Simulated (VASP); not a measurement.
A run of VASP 6.6.1:

INCAR

```
PREC     = Accurate       # precision mode
ENCUT    = 520            # plane-wave cutoff, eV
EDIFF    = 1E-6           # SCF threshold, eV
ISMEAR   = 0              # smearing method
SIGMA    = 0.05           # smearing width, eV
LREAL    = F              # projectors in reciprocal space
LASPH    = T              # aspherical terms in the spheres
NELM     = 100            # most SCF steps
ALGO     = Fast           # electronic algorithm
ISIF     = 2              # what is computed and relaxed
LWAVE    = F              # write WAVECAR
LCHARG   = F              # write CHGCAR
GGA      = PS             # functional
NBANDS   = 26             # bands
```

The input KPOINTS:

```
regular mesh
0
Gamma
  9 9 4
```

File POSCAR:

```
InP
1.0
    4.1486853876      0.0000000000      0.0000000000
   -2.0743426938      3.5928669380      0.0000000000
    0.0000000000      0.0000000000      6.8109862059
In P
2 2
Direct
    0.6965870622      0.3931741245      0.4761457002
    0.3034129378      0.6068258755      0.0243031902
    0.6398709492      0.2797418984      0.8685093960
    0.3601290508      0.7202581016      0.3810437136
```

Potentials or basis: VASP PAW PBE potentials, release 64 (In_d, P).

The run is started by

```sh
$ cat potpaw_PBE.64/In_d/POTCAR potpaw_PBE.64/P/POTCAR > POTCAR
$ mpirun -np 1 vasp_std > vasp.out
```

Hardware: 1 thread of Intel(R) Xeon(R) 6975P-C (Granite Rapids) (shared host).

Q: Estimate the wall time of this run.

A: Wall time 2.6 min on 1 thread of Intel(R) Xeon(R) 6975P-C (Granite Rapids) (shared host), peak memory 0.37 GiB. Counts: scf iterations 22, k points 95.
